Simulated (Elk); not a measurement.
Crystal: SnO2 (Cassiterite).

```
Sn O
1.0
     4.73800    0.00000    0.00000
     0.00000    4.73800    0.00000
     0.00000    0.00000    3.18650
Sn O
2 4
Direct
  0.50000 0.50000 0.50000
  0.00000 0.00000 0.00000
  0.80710 0.19290 0.50000
  0.69290 0.69290 0.00000
  0.19290 0.80710 0.50000
  0.30710 0.30710 0.00000
```

Base run:

| Quantity | Value |
| --- | --- |
| Program | Elk 11.2.3 (patched build) |
| Functional | LDA |
| Potentials or basis | APW+lo |
| rgkmax | 8 |
| k mesh | 6 × 6 × 8 |
| Occupations | fermi-dirac, width 0.05 eV |
| Spin | no spin polarisation |

Its results: band gap on the k mesh 1.11 eV, direct.

Task: The run is repeated on the same cell with these changes: functional from LDA to TB-mBJ. What comes out?

Result: Band gap on the k mesh 3.16 eV, direct.

Caveats: spin-orbit coupling is left out, which moves the levels of the heavy elements; this is a model potential without an energy functional, so only levels have meaning (some runs).

Not every run made on this cell is shown here.

Wall-clock times with 6 atoms in the input: LDA band structure, 2.2 min; TB-mBJ band structure, 9.9 min. They ran on 8 threads of Arm Neoverse V1. Launch command: `OMP_NUM_THREADS=8 elk`. The times give a sense of scale, and aren't a controlled comparison. The hosts were shared with other jobs, which can slow a run.
